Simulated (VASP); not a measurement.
Crystal: YAu.

```
Au Y
1.0
     3.56333    0.00000    0.00000
     0.00000    3.56333    0.00000
     0.00000    0.00000    3.56333
Au Y
1 1
Cartesian
  0.0000 0.0000 0.0000
  1.7817 1.7817 1.7817
```

```yaml
Program: VASP 6.6.1
Task: relaxation of cell and atoms
Functional: PBE
Potentials_or_basis: VASP PAW PBE potentials, release 64 (Au, Y_sv)
Cutoff: 600 eV
k_mesh: 9 × 9 × 9
Occupations: fermi-dirac, width 0.0203 eV
Spin: no spin polarisation
```

At the start: pressure 3.1 GPa; volume 22.62 Å³/atom.

Q: Where does the relaxation end?

A: Over 3 steps the energy falls by 7.1 meV/atom and the volume is 23.39 Å³/atom (+3.4 %); space group Pm-3m (No. 221, to 0.05 Å).

The path:
| step | energy change (eV) | largest force (eV/Å) | pressure (GPa) | volume (Å³) |
| --- | --- | --- | --- | --- |
| 1 | 0.0000 | 0.0000 | 3.07 | 45.24 |
| 2 | -0.0039 | 0.0000 | -2.32 | 48.15 |
| 3 | -0.0142 | 0.0000 | -0.01 | 46.77 |

Final structure:
```xyz
2
Lattice="3.6030 0.0000 0.0000 0.0000 3.6030 0.0000 0.0000 0.0000 3.6030" Properties=species:S:1:pos:R:3 pbc="T T T"
Au    0.0000    0.0000    0.0000
Y     1.8015    1.8015    1.8015
```

The PBE cell relaxation behind this (2 atoms in its input) took 75 s on one MPI rank of AMD EPYC 7R13 (Zen 3). Launch command: `mpirun -np 1 vasp_std > vasp.out`. The host was shared with other jobs, which can slow a run.
